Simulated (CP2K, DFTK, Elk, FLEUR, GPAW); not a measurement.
InP: energy against volume and a worked fit

It takes space group F-43m (No. 216, cubic). Conventional cell: a = 5.861 Å, b = 5.861 Å, c = 5.861 Å, α = 90.00°, β = 90.00°, γ = 90.00°. In (site symmetry -43m) has 4 P at 2.54 Å as nearest neighbours. Around P (site symmetry -43m) lie 4 In at 2.54 Å.

The cell was scaled at fixed shape and fractions and run with CP2K, POTENTIAL_UZH In GTH-PBE-q13, P GTH-PBE-q5; TZVP-MOLOPT-PBE-GTH basis; PBEsol, k mesh 8 × 8 × 8 on the cell of 2 atoms, fermi-dirac occupations of 0.05 eV, no spin polarisation, no spin-orbit coupling. The potentials were made for PBE. Energies are those that the program minimises, any entropy of the smearing included.

| V (Å³/atom) | energy over the lowest row (meV/atom) |
| --- | --- |
| 23.6566 | 40.92 |
| 24.1600 | 22.68 |
| 24.6633 | ? |
| 25.1666 | 2.78 |
| 25.6700 | 0.00 |
| 26.1733 | 1.34 |
| 26.6766 | 6.37 |

Problem. Fit the third-order Birch-Murnaghan form, give V0, B0 and B′, and predict the energy left open.

Solution. With y = (V0/V)^(2/3), E = E0 + (9 V0 B0/16) [(y - 1)³ B′ + (y - 1)² (6 - 4y)]. Least squares through the rows shown give V0 = 25.7499 Å³/atom, E0 = -0.05 meV, B0 = 65.91 GPa (1 eV/Å³ = 160.218 GPa) and B′ = 4.57, with a largest miss of 0.01 meV. At V = 24.6633 the form with these constants gives 10.17 meV; the run gave 10.16 meV an atom. Other set-ups at this level, from all their volumes (Å³/atom, GPa): DFTK, PseudoDojo SR PBEsol 0.4.1 standard (PBEsol): V0 25.431, B0 66.53; Elk, all-electron APW+lo, large basis: V0 25.397, B0 66.75; FLEUR, all-electron, FLAPW: V0 25.393, B0 66.73; GPAW, PAW data sets generated for this functional: V0 25.317, B0 67.46. Measured volume: 25.27 Å³/atom at 291.15 K (a printed reference work), so the fit lies +1.9 % from it. Measured modulus: 71 GPa (a printed reference work), so the fit lies -7.2 % from it. The runs are for a static lattice.

Wall-clock times with 2 atoms in the input, where recorded: PBEsol equation of state in GPAW, 91 s on one thread of Arm Neoverse V2. The times give a sense of scale. The hosts were shared with other jobs.
